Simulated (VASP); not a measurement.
# Self-consistent run: plane-wave cutoff (eV) in 8 materials

VASP 6.6.1, self-consistent run. Wanted: levels at the zone centre within 0.01 eV.

For each material the setting was tightened step by step while the others stayed fixed. A value counts as enough if it and every tighter one keep the quantity within half of the tolerance of the tightest run.

| Material | Functional | Plane-wave cutoff (eV) |
|---|---|---|
| MgI₂ (P-3m1) | PBE | 200 |
| AlAs (F-43m) | PBEsol | 240 |
| NaCl (Fm-3m) | TPSS | 260 |
| GaS (P6_3/mmc) | vdW-DF2 | 280 |
| LiBr (molecule in box) | PBE | 580 |
| SiO₂ (I4_122) | LDA | 600 |
| MgO (Fm-3m) | r2SCAN | 600 |
| Li₂O (Fm-3m) | SCAN | 880 |

## The tuned input of one series: Li₂O (Fm-3m), self-consistent run

SCAN; PAW potentials O, Li_sv (PBE set).

INCAR:
```
SYSTEM = Li2O
ALGO = Normal ; EDIFF = 1E-6
EFERMI = MIDGAP ; ENCUT = 880
GGA_COMPAT = .FALSE. ; ISIF = 2
ISMEAR = 0 ; LASPH = .TRUE.
LCHARG = .FALSE. ; LMIXTAU = .TRUE.
LREAL = .FALSE. ; LWAVE = .FALSE.
METAGGA = SCAN ; NELM = 120
PREC = Accurate ; SIGMA = 0.03
```

KPOINTS:
```
Automatic mesh
0
Gamma
  4 4 4
  0 0 0
```

POSCAR:
```
Li2O
1.0
    0.0000000000      2.3268543819      2.3268543819
    2.3268543819      0.0000000000      2.3268543819
    2.3268543819      2.3268543819      0.0000000000
O Li
1 2
Direct
    0.0000000000      0.0000000000      0.0000000000
    0.2500000000      0.2500000000      0.2500000000
    0.7500000000      0.7500000000      0.7500000000
```

Commands:
```
cat potpaw_PBE.64/O/POTCAR potpaw_PBE.64/Li_sv/POTCAR > POTCAR
mpirun -np 1 vasp_std > vasp.out
```

Time and hardware: 8 timed runs behind this (inputs of 2 to 12 atoms) took 4.8 to 68 min of wall time each (median 20 min), on 1 to 8 MPI ranks of various AMD EPYC and Intel Xeon processors. Among them: PBEsol relaxation (2 atoms), 4.8 min on one MPI rank; PBE relaxation (2 runs, 2 to 3 atoms), 7.8 to 27 min each on one MPI rank; LDA relaxation (12 atoms), 21 min on 8 MPI ranks; vdW-DF2 relaxation (8 atoms), 68 min on one MPI rank. Each time covers all that its run computed. The hosts were shared, so the times are rough.
